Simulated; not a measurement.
Debugging a calculation of Al2Ru

The input below was meant for crystalline Al2Ru, with PBEsol, plane waves and PAW.

```yaml
crystal:
  lattice:
    - [-1.56042162, 1.56042162, 4.22180559]
    - [1.56042162, -1.56042162, 4.22180559]
    - [1.56042162, 1.56042162, -4.22180559]
  atoms:
    - { symbol: Al, position: [0.0, 0.0, 0.0] }
    - { symbol: Al, position: [0.34079781, 0.34079781, 0.0] }
    - { symbol: Ru, position: [0.65920219, 0.65920219, 0.0] }
basis:
  ecutwfc: 420
kpoints:
  mp_grid: { grid: [18, 18, 18] }
hamiltonian:
  xc: pbesol
scf:
  occupations: { method: gaussian, width: 0.1 }
  max_iter: 78
output:
  forces: true
  stress: true
  eigenvalues: true
```

Command:

```bash
dft run input.yaml --threads 1 --pin off --max-ram 2560MiB --backend cpu --events-out ev --progress --plain --runs-dir out
```

The program printed (HF is the Harris–Foulkes energy, dr2 the density residual in eV):

```text
Pseudopotential: Al, paw, valence charge 3, recommended cutoff 420 eV (normal)
Pseudopotential: Ru, paw, valence charge 16, recommended cutoff 420 eV (normal)
Crystal: 3 atoms, lattice volume = 41.119 Å³
Basis set: ecut = 420 eV, 795 PW (Γ), FFT grids on a1+a3, a2+a3, a3, exchange–correlation on 48×48×64 points (8 copies of the dense FFT grid, shifted against one another)
Bands: 15, of which v1, the nominal top of the filled ones, is band 11 counted from 1 (10 counted from 0)
Symmetry: 8 space group operations
Space group: I4mm (ITA 107), of the structure as read, at distance tolerance 3.5e-5 Å
k-points: 480 of 5832 (time reversal used)
PAW frozen core: Al, regenerated for the run's functional, and the local potential with it (the file was generated under x = pbe(κ = 0.804, μ = 0.2195), c = pbe(β = 0.0667))
PAW frozen core: Ru, regenerated for the run's functional, and the local potential with it (the file was generated under x = pbe(κ = 0.804, μ = 0.2195), c = pbe(β = 0.0667))
Initial density: superposition of atomic densities, corrected by the library's trained network
SCF iter   1: HF=-6867.368483 eV  Δρ=8.06e-3  dr2=2.57e-2
SCF iter   2: HF=-6867.363184 eV  Δρ=2.15e-3  dr2=1.37e-3
SCF iter   3: HF=-6867.362933 eV  Δρ=5.16e-4  dr2=6.06e-5
SCF iter   4: HF=-6867.362923 eV  Δρ=1.34e-4  dr2=1.29e-5
SCF iter   5: HF=-6867.362920 eV  Δρ=2.55e-5  dr2=3.89e-7
SCF iter   6: F=-6867.362920 eV  HF=-6867.362920 eV  Δρ=8.34e-6  dr2=1.01e-8
SCF 1 converged in 6 iterations: F = -6867.362920 eV  dr2 = 1.01e-8
SCF converged after 6 iterations
Free energy (F): -6867.362920 eV
E sigma→0 (E₀):  -6867.362665 eV
Entropy (-TS):   -0.000510 eV (-0.170 meV/atom)
Fermi energy:    13.885662 eV
--- Forces (eV/Å), atoms counted from 1 ---
  atom   1  Al    -0.00000000    -0.00000000     1.38603473
  atom   2  Al     0.00000000     0.00000000    -2.12115098
  atom   3  Ru    -0.00000000    -0.00000000     0.73510539
--- Stress (GPa, compression-positive) ---
        2.386750      -0.000000      -0.000000
       -0.000000       2.386750       0.000000
       -0.000000       0.000000      -7.219389
  P = ⅓ Tr σ = -0.8153 GPa (-8.153 kbar)
```

**Question.** Which fault does the input hold?
A. Lattice vectors converted from bohr twice
B. Spin-orbit coupling without non-collinear spin
C. Two atoms' positions swapped
D. No spin polarisation on a magnet
E. A smearing wider than the gap allows

**Answer.** C. Two unlike atoms sit on each other's sites. The cure is the atoms on their own sites.

Mended input, as a difference (which also takes the iteration limit of the reference run):

```diff
 crystal:
   atoms:
-    - { symbol: Al, position: [0.0, 0.0, 0.0] }
+    - { symbol: Al, position: [0.65920219, 0.65920219, 0.0] }
-    - { symbol: Ru, position: [0.65920219, 0.65920219, 0.0] }
+    - { symbol: Ru, position: [0.0, 0.0, 0.0] }
 scf:
-  max_iter: 78
```

The mended run converges, with a pressure of -0.43 GPa, a largest force of 0.049 eV/Å, no gap. The faulty run's energy lay 69.9 meV per atom higher.

Time of the mended run: 22 s on 1 thread of Arm Neoverse V1 (shared host), peak memory 0.49 GiB.